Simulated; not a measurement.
# Te2W (Pmn2_1): a series of runs

Aim: see how the results for Te2W move with the level of theory and the settings. Levels: BLYP+D4, PBE, BLYP+D3(BJ). Tasks: relaxation of cell and atoms, single point.

Program: an electronic-structure code. These are calculated values, not measurements. Logs are shortened: lines on timing, memory, paths and dates and some standing lists are left out, and cuts for length are marked.

**1. The structure**

Symmetry: Pmn2_1, No. 31, orthorhombic system. The conventional cell has a = 3.496 Å, b = 6.282 Å, c = 14.070 Å, α = 90.00°, β = 90.00°, γ = 90.00°. Around W (site symmetry m) lie 6 Te at 2.71 to 2.82 Å and 2 W at 2.86 Å. W (site symmetry m) has 6 Te at 2.71 to 2.82 Å and 2 W at 2.86 Å as nearest neighbours. Te (site symmetry m) has 3 W at 2.71 to 2.72 Å as nearest neighbours. Te (site symmetry m) is surrounded by 3 W at 2.81 Å. Te (site symmetry m) is surrounded by 3 W at 2.71 Å. Te (site symmetry m) is surrounded by 3 W at 2.82 Å.

**2. Relaxation of cell and atoms, BLYP+D4**

File input.yaml:

```yaml
crystal:
  lattice:
    - [3.496, 0.0, 0.0]
    - [0.0, 6.282, 0.0]
    - [0.0, 0.0, 14.07]
  atoms:
    - { symbol: W, position: [0.0, 0.9005, 0.5] }
    - { symbol: W, position: [0.5, 0.0995, 0.0] }
    - { symbol: W, position: [0.5, 0.5414, 0.5149] }
    - { symbol: W, position: [0.0, 0.4586, 0.0149] }
    - { symbol: Te, position: [0.5, 0.8002, 0.36] }
    - { symbol: Te, position: [0.0, 0.1998, 0.86] }
    - { symbol: Te, position: [0.0, 0.8517, 0.1107] }
    - { symbol: Te, position: [0.5, 0.1483, 0.6107] }
    - { symbol: Te, position: [0.5, 0.3559, 0.1551] }
    - { symbol: Te, position: [0.0, 0.6441, 0.6551] }
    - { symbol: Te, position: [0.0, 0.2941, 0.4035] }
    - { symbol: Te, position: [0.5, 0.7059, 0.9035] }
hamiltonian:
  xc: blyp
  pseudopotentials: { kind: paw }
  dispersion: d4
kpoints:
  mp_grid: { grid: [8, 5, 2] }
scf:
  occupations: { method: fermi_dirac, width: 0.05 }
output:
  forces: true
  stress: true
relax:
  f_tol: 0.01
  max_steps: 40
  cell: { stress_tol: 0.05 }
```

Potentials or basis: built-in PAW.

The run is started by

```console
$ dft run input.yaml --threads 4 --pin off --max-ram 11264MiB --backend cpu --events-out ev --progress --plain --runs-dir out
```

The log of the run:

```text
Warning: RAYON_NUM_THREADS=4 ignored (pool sized by the plan → 4); use --threads N
Engine: dft, x86_64-unknown-linux-gnu
Pseudopotentials: kind: paw
Pseudopotential: W, paw, valence charge 14, recommended cutoff 420 eV (normal), W.paw
Pseudopotential: Te, paw, valence charge 16, recommended cutoff 420 eV (normal), Te.paw
Functional definition: BLYP
  parameter beta = 0.0042
  parameter a = 0.04918
  parameter b = 0.132
  parameter c = 0.2533
  parameter d = 0.349
  exchange = b88_x(beta = beta)
  correlation = lyp_c(a = a, b = b, c = c, d = d)
Crystal: 12 atoms, lattice volume = 309.004 Å³
Basis set: ecut = 420 eV, 6041 PW (Γ), exchange–correlation on 48×90×192 points (8 copies of the dense FFT grid, shifted against one another)
Bands: 111, of which v1, the nominal top of the filled ones, is band 92 counted from 1 (91 counted from 0)
Symmetry: 4 space group operations
Space group: Pmn21 (ITA 31), of the structure as read, at distance tolerance 6.8e-5 Å
k-points: 30 of 80
Non-local potential: W, projectors of the file, l = 0: 3, l = 1: 2, l = 2: 2, l = 3: 1
Non-local potential: Te, projectors of the file, l = 0: 2, l = 1: 2, l = 2: 2, l = 3: 2
PAW form: soft (Blöchl's): semilocal exchange-correlation on the pseudo side does not see the compensation charge
PAW frozen core: W, regenerated for the run's functional, and the local potential with it (the file was generated under x = pbe(κ = 0.804, μ = 0.2195149727645171), c = pbe(β = 0.06672455060314922))
PAW frozen core: Te, regenerated for the run's functional, and the local potential with it (the file was generated under x = pbe(κ = 0.804, μ = 0.2195149727645171), c = pbe(β = 0.06672455060314922))
PAW one-centre angular grid: W, 590 points (default); XC on 64 Gauss nodes
PAW one-centre angular grid: Te, 590 points (default); XC on 64 Gauss nodes
Initial density: superposition of atomic densities (neutral atoms: chi_scale 0, normalization atom), corrected by the library's trained network
Initial wavefunctions: pseudopotential atomic-orbital guess
Functional: x = b88, c = lyp
SCF iter   1: F=—  HF=-97625.666318 eV  |F-HF|=—  |Δ(HF+E_count)|=         —  Δρ=7.88e-3  dr2=2.40e-1  ethr=1.77e-3  ⟨swp⟩=6.1  Hψ=14053  notcnv=0  defer=10
preconditioner: auto → LDOS  [metal: Δε(μ)=0.027 eV  Ē_g=7.518 eV  σ=0.050 eV  W_gap=0.14  n_scr=88 (ndim 8)  ℏωp=17.9 eV  f_vac=0.033  D(μ)=2.16/eV (n_scr^D=10)  β→1.0]
SCF iter   2: F=—  HF=-97625.689165 eV  |F-HF|=—  |Δ(HF+E_count)|=   2.28e-2  Δρ=4.84e-3  dr2=4.20e-1  ethr=1.30e-4  ⟨swp⟩=3.8  Hψ=7245  notcnv=0  defer=284
SCF iter   3: F=—  HF=-97625.657093 eV  |F-HF|=—  |Δ(HF+E_count)|=   3.21e-2  Δρ=3.80e-3  dr2=2.14e-1  ethr=1.30e-4  ⟨swp⟩=3.0  Hψ=5535  notcnv=0  defer=284
SCF iter   4: F=—  HF=-97625.633493 eV  |F-HF|=—  |Δ(HF+E_count)|=   2.36e-2  Δρ=1.24e-3  dr2=2.70e-2  ethr=1.16e-4  ⟨swp⟩=2.0  Hψ=3817  notcnv=0  defer=284
SCF iter   5: F=—  HF=-97625.629888 eV  |F-HF|=—  |Δ(HF+E_count)|=   3.61e-3  Δρ=2.84e-4  dr2=1.29e-3  ethr=1.47e-5  ⟨swp⟩=2.0  Hψ=3797  notcnv=0  defer=284
SCF iter   6: F=—  HF=-97625.629730 eV  |F-HF|=—  |Δ(HF+E_count)|=   1.58e-4  Δρ=6.62e-5  dr2=4.34e-5  ethr=7.00e-7  ⟨swp⟩=2.0  Hψ=3911  notcnv=0  defer=284
SCF iter   7: F=—  HF=-97625.629825 eV  |F-HF|=—  |Δ(HF+E_count)|=   9.49e-5  Δρ=2.19e-5  dr2=2.71e-6  ethr=2.36e-8  ⟨swp⟩=2.0  Hψ=4068  notcnv=0  defer=284
SCF iter   8: F=-97625.629825 eV  HF=-97625.629825 eV  |F-HF|=3.13e-8  |Δ(HF+E_count)|=   3.20e-7  Δρ=5.04e-6  dr2=6.71e-8  ethr=5.43e-11  ⟨swp⟩=4.0  Hψ=13040  notcnv=0
SCF 1 converged in 8 iterations: F = -97625.629825 eV  dr2 = 6.71e-8
[... 79 lines left out ...]
SCF converged after 6 iterations
Free energy (F): -97625.777984 eV
Harris-Foulkes:  -97625.777984 eV  (|F-HF|=0.00e0)
Internal energy: -97625.754028 eV  (E = F + TS)
E sigma→0 (E₀):  -97625.766006 eV
Entropy (-TS):   -0.023956 eV (-1.996 meV/atom)
Fermi energy:    13.420985 eV
--- Per-component energies (eV) ---
  E_band       = -2359.753470
  E_kinetic    = 3263.349288
  E_local      = -13680.323474  (includes V_loc(G=0)·N_el)
  E_nonlocal   = -2490.025137
  E_hartree    = 7911.160454
  E_xc         = -2034.654799
  E_vxc        = -1751.275224  (∫ρ·V_xc dr)
  E_paw        = -71816.691399  (= ΣΔE_a)
  E_vpaw       = -3523.797731  (= ΣTr[D̂ρ^β])
  E_aug_tail   = -0.001828  (compensation charges beyond the density's cutoff)
  E_ewald      = -18766.293639
  E_disp       = -12.812748  (pairwise vdW)
  E_core_change = 0.539254  (= ΣΔE_core)
  E_smearing   = -0.023956  (= −TS)
  E_closure    = -0.000000  (closes the sum)
  Σ components = -97625.777984   (vs F -97625.777984, Δ=0.00e0)
--- Forces (eV/Å), atoms counted from 1 ---
  atom   1  W      0.00000000    -0.00046525    -0.00481285
  atom   2  W      0.00000000     0.00046525    -0.00481285
  atom   3  W      0.00000000     0.00178602     0.00118861
  atom   4  W      0.00000000    -0.00178602     0.00118861
  atom   5  Te     0.00000000     0.00118762     0.00008348
  atom   6  Te     0.00000000    -0.00118762     0.00008348
  atom   7  Te     0.00000000    -0.00231595    -0.00232628
  atom   8  Te     0.00000000     0.00231595    -0.00232628
  atom   9  Te     0.00000000     0.00260617     0.00250988
  atom  10  Te     0.00000000    -0.00260617     0.00250988
  atom  11  Te     0.00000000    -0.00117091     0.00335687
  atom  12  Te     0.00000000     0.00117091     0.00335687
  max |Σ_I F_I| component: 5.87e-7 eV/Å
--- Stress (GPa, compression-positive) ---
        0.013827       0.000000       0.000000
        0.000000       0.018564       0.000000
        0.000000       0.000000      -0.012532
  P = ⅓ Tr σ = 0.0066 GPa (0.066 kbar)
--- Relaxed structure (6 steps of the walk, 5 accepted, 1 SCFs on fresh bases) ---
  F+E_penalty+E_count = -97625.77798354 eV   max|allowed force component| = 4.813e-3 eV/Å   (the final SCF, on the basis selected at the relaxed cell)
  cell:  # Å, volume = 304.3073 Å³
    - [3.554355403758113, 0.0, 0.0]
    - [0.0, 6.313447132728586, 0.0]
    - [0.0, 0.0, 13.560787962656683]
  atoms:
    - { symbol: W, position: [1.1503230454153026e-87, 0.8986669048995382, 0.49954375862344613] }
    - { symbol: W, position: [0.5000000000000001, 0.10133309510046214, -0.00045624137655394826] }
    - { symbol: W, position: [0.5000000000000001, 0.5435504353955389, 0.5152905447275977] }
    - { symbol: W, position: [-1.1503230454153026e-87, 0.45644956460446134, 0.015290544727597643] }
    - { symbol: Te, position: [0.5000000000000001, 0.8039534008961213, 0.35287387862020947] }
    - { symbol: Te, position: [1.1503230454153026e-87, 0.19604659910387878, 0.8528738786202094] }
    - { symbol: Te, position: [-1.1503230454153026e-87, 0.8543024703594175, 0.11434844473080566] }
    - { symbol: Te, position: [0.5000000000000001, 0.1456975296405828, 0.6143484447308057] }
    - { symbol: Te, position: [0.5000000000000001, 0.3582417541524922, 0.16195713046102322] }
    - { symbol: Te, position: [1.1503230454153026e-87, 0.641758245847508, 0.6619571304610232] }
    - { symbol: Te, position: [1.1503230454153026e-87, 0.29612269885281617, 0.4001862428369181] }
    - { symbol: Te, position: [0.5000000000000001, 0.7038773011471839, 0.9001862428369181] }
```

Run time: 4.2 min. Hardware: 4 threads of Intel Xeon at 2.50GHz (Skylake/Cascade Lake), shared host; peak memory 1.5 GiB.

What came out:

| Property | Result |
| --- | --- |
| Free energy | -97625.7780 eV |
| Relaxed volume | 25.36 Å³/atom |
| Relaxed cell | a = 3.554 Å, b = 6.313 Å, c = 13.561 Å, α = 90.00°, β = 90.00°, γ = 90.00° |
| Space group after relaxing (to 0.05 Å) | Pmn2_1 (No. 31) |
| Energy gained by relaxing | 12.3 meV/atom |
| Ionic steps | 6 |
| Pressure after relaxing | 0.0 GPa |
| Largest force after relaxing | 0.005 eV/Å |

Forces in eV/Å, atoms in the order of the input:
```
W    0.000  0.000 -0.005
W    0.000  0.000 -0.005
W    0.000  0.002  0.001
W    0.000 -0.002  0.001
Te   0.000  0.001  0.000
Te   0.000 -0.001  0.000
Te   0.000 -0.002 -0.002
Te   0.000  0.002 -0.002
Te   0.000  0.003  0.003
Te   0.000 -0.003  0.003
Te   0.000 -0.001  0.003
Te   0.000  0.001  0.003
```

The path:
```csv
step,energy change (eV),largest force (eV/Å),volume (Å³)
1,0.0000,0.6045,309.00
2,-0.1381,0.0814,307.70
3,-0.1419,0.1543,303.54
4,-0.1489,0.0194,304.20
5,-0.1490,0.0048,304.31
6,-0.1482,0.0048,304.31
```

Final structure:
```xyz
12
Lattice="3.5544 0.0000 0.0000 0.0000 6.3134 0.0000 0.0000 0.0000 13.5608" Properties=species:S:1:pos:R:3 pbc="T T T"
W     0.0000    5.6737    6.7742
W     1.7772    0.6398   -0.0062
W     1.7772    3.4317    6.9877
W     0.0000    2.8818    0.2074
Te    1.7772    5.0757    4.7852
Te    0.0000    1.2377   11.5656
Te    0.0000    5.3936    1.5507
Te    1.7772    0.9199    8.3310
Te    1.7772    2.2617    2.1963
Te    0.0000    4.0517    8.9767
Te    0.0000    1.8696    5.4268
Te    1.7772    4.4439   12.2072
```

Caveat: the plane-wave basis is chosen anew once the cell has moved, so the energies of steps on either side of that aren't comparable; the PAW data sets come from PBE, with cores solved anew for the run's functional, which leaves a small shift of forces and pressure.

**3. Single point, PBE**

Edit input.yaml of step 2 so:

```diff
@@ -19,5 +19,4 @@
 hamiltonian:
-  xc: blyp
+  xc: pbe
   pseudopotentials: { kind: paw }
-  dispersion: d4
 kpoints:
@@ -25,3 +24,3 @@
 scf:
-  occupations: { method: fermi_dirac, width: 0.05 }
+  occupations: { method: gaussian, width: 0.015 }
 output:
@@ -29,5 +28,6 @@
   stress: true
-relax:
-  f_tol: 0.01
-  max_steps: 40
-  cell: { stress_tol: 0.05 }
+  eigenvalues: true
+  write_density: true
+  write_potential: true
+  elf: true
+  volumetric_format: npy
```

Potentials or basis: built-in PAW.

The run is started by

```console
$ dft run input.yaml --threads 4 --pin off --max-ram 11264MiB --backend cpu --events-out ev --progress --plain --runs-dir out
```

Run time: 54 s. Hardware: 4 threads of Intel Xeon at 2.50GHz (Skylake/Cascade Lake), shared host; peak memory 1.4 GiB.

The run converged. Its results:

```
Free energy            : -97379.9191 eV
Pressure               : 2.5 GPa
Largest force          : 0.218 eV/Å
Band gap on the k mesh : none (metal or under the smearing width)
```

Forces on the atoms (eV/Å):
```
W    0.000 -0.100 -0.068
W    0.000  0.100 -0.068
W    0.000  0.142  0.055
W    0.000 -0.142  0.055
Te   0.000  0.028 -0.216
Te   0.000 -0.028 -0.216
Te   0.000  0.008  0.090
Te   0.000 -0.008  0.090
Te   0.000  0.047  0.182
Te   0.000 -0.047  0.182
Te   0.000 -0.010 -0.043
Te   0.000  0.010 -0.043
```

Stress tensor (GPa, compression positive):
```
2.23 0.00 0.00
0.00 2.44 0.00
0.00 0.00 2.92
```

Levels at points of the mesh, in eV from the Fermi level:
```csv
k point,band 90,band 91,band 92,band 93,band 94,band 95
"(0.00, 0.00, 0.00)",-0.11,-0.09,-0.01,0.85,1.01,1.10
"(0.00, 0.00, -0.50)",-0.12,-0.07,-0.07,0.89,0.89,1.17
"(-0.50, 0.00, 0.00)",-1.63,-1.60,-1.60,1.37,1.37,1.54
"(-0.50, 0.00, -0.50)",-1.65,-1.53,-1.53,1.31,1.31,1.51
```

Caveat: this functional lacks dispersion, which binds the layers, so the pressure and a relaxed spacing across them are unreliable.

(Part 1 of 2 ends here.)
